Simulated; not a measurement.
Input and command of a calculation (plane waves; scalar-relativistic PAW potentials unless the input names others):

```yaml
crystal:
  lattice:
    - [4.0159096124, 0.0, 0.0]
    - [0.0, 5.6793538391, 0.0]
    - [0.0, 0.0, 22.6793538391]
  atoms:
    - { symbol: Sr, position: [0.5, 0.0, 0.3747902193] }
    - { symbol: Hg, position: [0.0, 0.5, 0.3747902193] }
    - { symbol: Sr, position: [0.5, 0.5, 0.5] }
    - { symbol: Hg, position: [0.0, 0.0, 0.5] }
    - { symbol: Sr, position: [0.5, 0.0, 0.6252097807] }
    - { symbol: Hg, position: [0.0, 0.5, 0.6252097807] }
basis:
  ecutwfc: 420
  ecutrho_ratio: 1
kpoints:
  mp_grid: { grid: [7, 5, 1] }
hamiltonian:
  xc: pbe
scf:
  occupations: { method: gaussian, width: 0.1 }
  max_iter: 80
output:
  forces: true
  eigenvalues: true
relax:
  adjacent_minimum: "off"
  f_tol: 0.03
  max_steps: 70
  constraints: [{ sites: [0, 1] }]
efield:
  axis: 3
  dipole_correction: true
  ramp_width: 0.04
```

```bash
dft run input.yaml --threads 1 --pin off --max-ram 3072MiB --backend cpu --events-out ev --progress --plain --runs-dir out
```

Abridged log:
```
Basis set: ecut = 420 eV, 10141 PW (Γ), exchange–correlation on 40×60×240 points (8 copies of the dense FFT grid, shifted against one another)
Bands: 54, of which v1, the nominal top of the filled ones, is band 45 counted from 1 (44 counted from 0)
Symmetry: 4 space group operations
k-points: 12 of 35
SCF iter   1: F=—  HF=-52075.529478 eV  |F-HF|=—  |Δ(HF+E_count)|=         —  Δρ=2.66e-3  dr2=3.47e-2  ethr=1.77e-3  p=0.000 e·Å  D=8.89e-14 V/Å  ΔV_dip= 0.00 eV  dr2_dipole=1.82e-8  V_vac-E_F(+/−)=2.99/2.99 eV  ⟨swp⟩=14.0  Hψ=3618  notcnv=0
efield: sawtooth ramp at fractional position 0.9800 (placed from the atoms, in the widest stretch of the axis that holds none; the zero of the levels goes with the place), width 0.0400; the density the first Hamiltonian is built on has a dipole p = 0.000 e·Å; the dipole correction subtracts the counter field D = 8.89e-14 V/Å, which shifts the + side's vacuum level by  0.00 eV against the − side's; the planar-averaged density in the ramp window peaks in size at 3.9e-5 e/Å³
SCF iter   2: F=—  HF=-52075.551356 eV  |F-HF|=—  |Δ(HF+E_count)|=   2.19e-2  Δρ=1.06e-3  dr2=6.60e-3  ethr=3.85e-5  p= 0.000 e·Å  D=-7.30e-6 V/Å  ΔV_dip=0.00 eV  dr2_dipole=9.74e-9  V_vac-E_F(+/−)=3.00/3.00 eV  ⟨swp⟩=2.6  Hψ=1382  notcnv=0  defer=26
SCF iter   3: F=—  HF=-52075.554830 eV  |F-HF|=—  |Δ(HF+E_count)|=   3.47e-3  Δρ=8.10e-4  dr2=5.15e-3  ethr=7.33e-6  p= 0.000 e·Å  D=-2.54e-6 V/Å  ΔV_dip=0.00 eV  dr2_dipole=2.07e-9  V_vac-E_F(+/−)=3.02/3.02 eV  ⟨swp⟩=2.0  Hψ=1192  notcnv=0  defer=26
SCF iter   4: F=—  HF=-52075.553974 eV  |F-HF|=—  |Δ(HF+E_count)|=   8.56e-4  Δρ=2.57e-4  dr2=8.10e-4  ethr=5.72e-6  p= 0.000 e·Å  D=-1.76e-6 V/Å  ΔV_dip=0.00 eV  dr2_dipole=1.97e-10  V_vac-E_F(+/−)=3.02/3.02 eV  ⟨swp⟩=2.2  Hψ=1006  notcnv=0  defer=26
SCF iter   5: F=—  HF=-52075.553933 eV  |F-HF|=—  |Δ(HF+E_count)|=   4.15e-5  Δρ=1.01e-4  dr2=9.41e-5  ethr=9.00e-7  p= 0.000 e·Å  D=-1.04e-6 V/Å  ΔV_dip=0.00 eV  dr2_dipole=3.22e-10  V_vac-E_F(+/−)=3.03/3.03 eV  ⟨swp⟩=2.0  Hψ=860  notcnv=0  defer=26
SCF iter   6: F=-52075.553916 eV  HF=-52075.553918 eV  |F-HF|=1.81e-6  |Δ(HF+E_count)|=   1.48e-5  Δρ=3.02e-5  dr2=8.24e-6  ethr=2.50e-8  p= 0.000 e·Å  D=-5.28e-7 V/Å  ΔV_dip=0.00 eV  dr2_dipole=1.10e-10  V_vac-E_F(+/−)=3.03/3.03 eV  ⟨swp⟩=14.1  Hψ=3410  notcnv=0
SCF 1 converged in 6 iterations: F = -52075.553916 eV  dr2 = 8.24e-6
relax step   1: F+E_penalty+E_count = -52075.55391631 eV  Δ(F+E_penalty+E_count) = +0.000e0 eV  max|allowed force component| = 1.347e-1 eV/Å  Δτ_max = 0.0000 Å  (6 SCF iters, dr2 threshold 2.25e-5 eV, accepted)
Initial density: handed on by an earlier stage of this run
Initial wavefunctions: those handed on with the density
SCF iter   1: F=—  HF=-52075.560440 eV  |F-HF|=—  |Δ(HF+E_count)|=         —  Δρ=9.03e-4  dr2=2.61e-2  ethr=8.51e-5  p=0.000 e·Å  D=7.59e-5 V/Å  ΔV_dip= 0.00 eV  dr2_dipole=8.14e-3  V_vac-E_F(+/−)=3.04/3.04 eV  ⟨swp⟩=2.0  Hψ=2160  notcnv=0  defer=29
efield: sawtooth ramp at fractional position 0.9800 (handed on by an earlier solve), width 0.0400; the density the first Hamiltonian is built on has a dipole p = 0.000 e·Å; the dipole correction subtracts the counter field D = 7.59e-5 V/Å, which shifts the + side's vacuum level by  0.00 eV against the − side's; the planar-averaged density in the ramp window peaks in size at 4.9e-5 e/Å³
SCF iter   2: F=—  HF=-52075.561137 eV  |F-HF|=—  |Δ(HF+E_count)|=   6.97e-4  Δρ=7.13e-4  dr2=6.48e-3  ethr=2.90e-5  p=0.003 e·Å  D=1.20e-3 V/Å  ΔV_dip=-0.03 eV  dr2_dipole=6.26e-4  V_vac-E_F(+/−)=3.01/3.04 eV  ⟨swp⟩=2.0  Hψ=947  notcnv=0  defer=29
   ...
SCF iter   4: F=—  HF=-52075.562608 eV  |F-HF|=—  |Δ(HF+E_count)|=   3.74e-5  Δρ=1.08e-4  dr2=5.99e-4  ethr=1.50e-6  p=0.006 e·Å  D=2.15e-3 V/Å  ΔV_dip=-0.05 eV  dr2_dipole=1.65e-4  V_vac-E_F(+/−)=2.97/3.02 eV  ⟨swp⟩=2.1  Hψ=794  notcnv=0  defer=30
SCF iter   5: F=—  HF=-52075.562588 eV  |F-HF|=—  |Δ(HF+E_count)|=   1.99e-5  Δρ=1.03e-4  dr2=6.11e-5  ethr=6.66e-7  p=0.006 e·Å  D=1.94e-3 V/Å  ΔV_dip=-0.04 eV  dr2_dipole=1.18e-6  V_vac-E_F(+/−)=2.97/3.02 eV  ⟨swp⟩=2.0  Hψ=853  notcnv=0  defer=30
SCF iter   6: F=—  HF=-52075.565938 eV  |F-HF|=—  |Δ(HF+E_count)|=   3.35e-3  Δρ=5.30e-5  dr2=3.04e-5  ethr=6.79e-8  p=0.005 e·Å  D=1.91e-3 V/Å  ΔV_dip=-0.04 eV  dr2_dipole=7.52e-6  V_vac-E_F(+/−)=2.97/3.01 eV  ⟨swp⟩=3.0  Hψ=1520  notcnv=0  defer=30
SCF iter   7: F=—  HF=-52075.565955 eV  |F-HF|=—  |Δ(HF+E_count)|=   1.69e-5  Δρ=1.65e-5  dr2=6.48e-6  ethr=3.38e-8  p=0.006 e·Å  D=1.95e-3 V/Å  ΔV_dip=-0.04 eV  dr2_dipole=2.44e-6  V_vac-E_F(+/−)=2.97/3.01 eV  ⟨swp⟩=2.0  Hψ=1162  notcnv=0  defer=31
SCF iter   8: F=—  HF=-52075.565956 eV  |F-HF|=—  |Δ(HF+E_count)|=   1.73e-6  Δρ=6.82e-6  dr2=3.15e-7  ethr=7.20e-9  p=0.006 e·Å  D=1.98e-3 V/Å  ΔV_dip=-0.04 eV  dr2_dipole=2.96e-10  V_vac-E_F(+/−)=2.97/3.01 eV  ⟨swp⟩=2.0  Hψ=1161  notcnv=0  defer=31
SCF iter   9: F=—  HF=-52075.565957 eV  |F-HF|=—  |Δ(HF+E_count)|=   3.90e-8  Δρ=4.66e-6  dr2=1.63e-7  ethr=1.11e-10  p=0.006 e·Å  D=1.98e-3 V/Å  ΔV_dip=-0.04 eV  dr2_dipole=2.69e-8  V_vac-E_F(+/−)=2.97/3.01 eV  ⟨swp⟩=13.6  Hψ=3214  notcnv=0
SCF iter  10: F=-52075.565957 eV  HF=-52075.565957 eV  |F-HF|=5.81e-9  |Δ(HF+E_count)|=   3.17e-8  Δρ=1.38e-6  dr2=1.65e-8  ethr=1.11e-10  p=0.006 e·Å  D=1.98e-3 V/Å  ΔV_dip=-0.04 eV  dr2_dipole=3.36e-9  V_vac-E_F(+/−)=2.97/3.01 eV  ⟨swp⟩=5.0  Hψ=2359  notcnv=0
SCF iter  11: F=-52075.565957 eV  HF=-52075.565957 eV  |F-HF|=5.02e-10  |Δ(HF+E_count)|=   4.10e-9  Δρ=6.60e-7  dr2=3.12e-9  ethr=1.83e-11  p=0.006 e·Å  D=1.97e-3 V/Å  ΔV_dip=-0.04 eV  dr2_dipole=4.28e-11  V_vac-E_F(+/−)=2.97/3.01 eV  ⟨swp⟩=2.0  Hψ=2313  notcnv=0
SCF 3 converged in 11 iterations: F = -52075.565957 eV  dr2 = 3.12e-9
relax step   3: F+E_penalty+E_count = -52075.56595655 eV  Δ(F+E_penalty+E_count) = -2.903e-3 eV  max|allowed force component| = 2.122e-2 eV/Å  Δτ_max = 0.0807 Å  (11 SCF iters, accepted)
SCF converged after 11 iterations
Free energy (F): -52075.565957 eV
Harris-Foulkes:  -52075.565957 eV  (|F-HF|=5.02e-10)
Internal energy: -52075.526959 eV  (E = F + TS)
E sigma→0 (E₀):  -52075.546458 eV
Entropy (-TS):   -0.038998 eV (-6.500 meV/atom)
Fermi energy:    1.995500 eV
Dipole field:    D = 0.001968 V/Å  (p = 0.005627 e·Å, saw-weighted, corrected)
Work function:   Φ+ = 2.9661 eV   Φ− = 3.0102 eV
Levels:          The Fermi level and band energies are counted from a zero that moves with the ramp; work functions are not
Vacuum region:   at the solve's end the planar-averaged density reaches 8.60e-5 e/Å³ inside the ramp window [0.9359, 0.0641] (bound 1e-5 e/Å³), and -8.09e-5 e/Å³ on another of its planes
--- Forces (eV/Å), atoms counted from 1 ---
  atom   1  Sr     0.00000000     0.00000000    -0.03832434
  atom   2  Hg     0.00000000     0.00000000     0.03906921
  atom   3  Sr     0.00000000     0.00000000    -0.02122174
  atom   4  Hg     0.00000000     0.00000000     0.01577105
  atom   5  Sr     0.00000000     0.00000000    -0.00873283
  atom   6  Hg     0.00000000     0.00000000     0.01256873
--- Relaxed structure (3 steps of the walk, 3 accepted, 0 SCFs on fresh bases) ---
  F+E_penalty+E_count = -52075.56595655 eV   max|allowed force component| = 2.122e-2 eV/Å
  atoms:
    - { symbol: Sr, position: [0.5, 0.0, 0.37479021] }
    - { symbol: Hg, position: [0.0, 0.5, 0.37479021] }
    - { symbol: Sr, position: [0.5, 0.5, 0.49686812] }
    - { symbol: Hg, position: [0.0, 0.0, 0.49870652] }
    - { symbol: Sr, position: [0.5, 0.0, 0.62370464] }
    - { symbol: Hg, position: [0.0, 0.5, 0.61743848] }
```

Question: Find the fault.

Answer: The fault is a density cutoff too low for products of the waves, which reach up to 4 times the waves' cutoff (basis.ecutrho_ratio: not typed → 1, the first being the value of the sound run). Setting it back cures it. The log, from which this was withheld above, says: «Warning: basis.ecutrho_ratio = 1 (ecutrho = 420 eV) is below the records' recommended 1680 eV» «WARN: efield: at this solve's end the planar-averaged density reaches 5.23e-5 e/Å³ inside the ramp window [0.9359, 0.0641] (bound 1e-5 e/Å³), and -5.03e-5 e/Å³ on another of its planes; the window's nearer edge stands 7.05 Å from this solve's nearest atom along the axis. Its work functions, free energy, forces, stress, dipole, levels and responses can be off …» «WARN: efield: at this solve's end the planar-averaged density reaches 8.60e-5 e/Å³ inside the ramp window [0.9359, 0.0641] (bound 1e-5 e/Å³), and -8.09e-5 e/Å³ on another of its planes; the window's nearer edge stands 7.05 Å from this solve's nearest atom along the axis. Its work functions, free energy, forces, stress, dipole, levels and responses can be off …» The run converged all the same, with an energy at zero smearing 116 meV/atom below the reference's, largest force 0.039 eV/Å, no gap on the mesh, so convergence alone doesn't show that an input is right. A reference run from the same start on usual settings converged, and the end of its own relaxation has largest force 0.082 eV/Å, no gap on the mesh.